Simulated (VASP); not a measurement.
Input of a VASP 6.6.1 run:

File INCAR:

```
SYSTEM = Mg7Si8O24
PREC = Accurate ; ENCUT = 520
EDIFF = 1E-7 ; ISMEAR = -1
SIGMA = 0.05 ; LREAL = Auto
LASPH = .True. ; NELM = 60
ALGO = Normal ; ISIF = 2
LWAVE = .False. ; LCHARG = .False.
GGA = PE ; NBANDS = 120
```

The input KPOINTS:

```
Automatic mesh
0
Gamma
  1 1 1
  0 0 0
```

File POSCAR:

```
Mg7Si8O24
1.0
   -4.7797200000     -2.7595730000      4.5189400000
    4.7797200000     -2.7595730000      4.5189400000
    0.0000000000      5.5191450000      4.5189400000
Mg Si O
7 8 24
Direct
    0.3869640528      0.3420241818      0.3229841306
    0.6362821057      0.6325789599      0.6268932484
    0.8482490133      0.8879166088      0.3637294860
    0.1315735792      0.1387497318      0.6406204059
    0.8460949928      0.3593300777      0.8823211708
    0.1399368815      0.6354889222      0.1380184995
    0.3761418660      0.8600405045      0.8576936270
    0.1485911892      0.1619392514      0.1488693302
    0.8475222356      0.8506604947      0.8303748518
    0.6552131491      0.6759465811      0.1739277461
    0.3425943207      0.3457535015      0.8285787137
    0.6678886473      0.1598044917      0.6724374226
    0.3361115641      0.8378145927      0.3403670181
    0.1564382589      0.6405879580      0.6516320967
    0.8436714386      0.3383489510      0.3325825925
    0.5755891323      0.3884442786      0.7829692048
    0.7508445456      0.5665241251      0.3917046961
    0.3865931768      0.7701302878      0.5864065614
    0.4163995974      0.6190056078      0.2397610949
    0.2578960620      0.4204160423      0.5956813544
    0.6187835123      0.2460838563      0.4522556735
    0.0902340021      0.8710537991      0.7654888323
    0.2535748430      0.0867868304      0.3943460235
    0.8805848582      0.2691473681      0.5658249618
    0.9139513018      0.1216036329      0.2269535296
    0.7357876640      0.9177439293      0.6249230885
    0.1064653209      0.7250580418      0.4220670811
    0.0662678754      0.3803448506      0.2547243133
    0.2626528961      0.5690515972      0.8798915890
    0.8874071323      0.7629437747      0.0921816338
    0.9194548427      0.6069469970      0.7587800835
    0.7426609607      0.4188972256      0.1256905932
    0.1104095270      0.2319647645      0.9096892455
    0.5845736317      0.8689417537      0.2754741564
    0.7852751085      0.0992725811      0.8724130135
    0.3726885726      0.2590626698      0.0671958558
    0.4174749824      0.1273952288      0.7443923150
    0.2437077446      0.9111108561      0.1173381440
    0.6141223545      0.7467661077      0.9311534769
```

Potentials or basis: VASP PAW PBE potentials, release 64 (Mg, Si, O).

Run with:

```console
$ cat potpaw_PBE.64/Mg/POTCAR potpaw_PBE.64/Si/POTCAR potpaw_PBE.64/O/POTCAR > POTCAR
$ mpirun -np 1 vasp_gam > vasp.out
```

(1) Predict the band gap on the k mesh.

(2) Predict the largest force.

Results:

(1) 0.06 eV, direct.

(2) 4.001 eV/Å.

Time and hardware: the PBE single point behind this (39 atoms in its input) needed 2.4 min of wall time on one MPI rank of Intel Xeon Platinum 8259CL (Skylake/Cascade Lake). The host was shared, so the time is rough.
